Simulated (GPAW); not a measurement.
Pd:

```
Pd
1.0
     0.00000    1.94650    1.94650
     1.94650    0.00000    1.94650
     1.94650    1.94650    0.00000
Pd
1
Direct
  0.00000 0.00000 0.00000
```

```yaml
Program: GPAW 26.7.0
Task: relaxation of cell and atoms
Functional: PBEsol
Dispersion: D3(BJ)
Potentials_or_basis: PAW data sets generated in the run's folder for this functional
Cutoff: 600 eV
Basis: pw
k_mesh: 12 × 12 × 12
Occupations: fermi-dirac, width 0.05 eV
Spin: no spin polarisation
```

At the start: pressure -9.3 GPa; volume 14.75 Å³/atom.

Q: How do energy, volume and symmetry change on relaxing?

A: Over 14 steps the energy falls by 21.0 meV/atom and the volume is 14.09 Å³/atom (-4.5 %); space group Fm-3m (No. 225, to 0.05 Å).

The path:
```
step  energy change (eV)  largest force (eV/Å)  pressure (GPa)  volume (Å³)
   1              0.0000                0.0000           -9.34        14.75
   2             -0.0167                0.0000           -4.41        14.37
   3             -0.0180                0.0000            4.23        13.84
   4             -0.0189                0.0000            3.54        13.88
   5             -0.0201                0.0000            2.29        13.95
   6             -0.0209                0.0000            0.73        14.04
   7             -0.0208                0.0000           -0.89        14.14
   8             -0.0208                0.0000           -0.85        14.14
   9             -0.0208                0.0000           -0.79        14.14
  10             -0.0208                0.0000           -0.69        14.13
  11             -0.0209                0.0000           -0.57        14.12
  12             -0.0209                0.0000           -0.43        14.11
  13             -0.0209                0.0000           -0.27        14.10
  14             -0.0210                0.0000           -0.10        14.09
```

Final structure:
```yaml
crystal:
  lattice:
    - [0.00000, 1.91715, 1.91715]
    - [1.91715, 0.00000, 1.91715]
    - [1.91715, 1.91715, 0.00000]
  atoms:
    - { symbol: Pd, position: [0.00000, 0.00000, 0.00000] }
```

Caveat: the real-space grid changes only in steps as the cell moves; pairwise dispersion overbinds metals, which lowers pressure and volume.

The PBEsol+D3(BJ) cell relaxation behind this took 1.9 min of wall time on one thread of Arm Neoverse V1. The host was shared with other jobs.
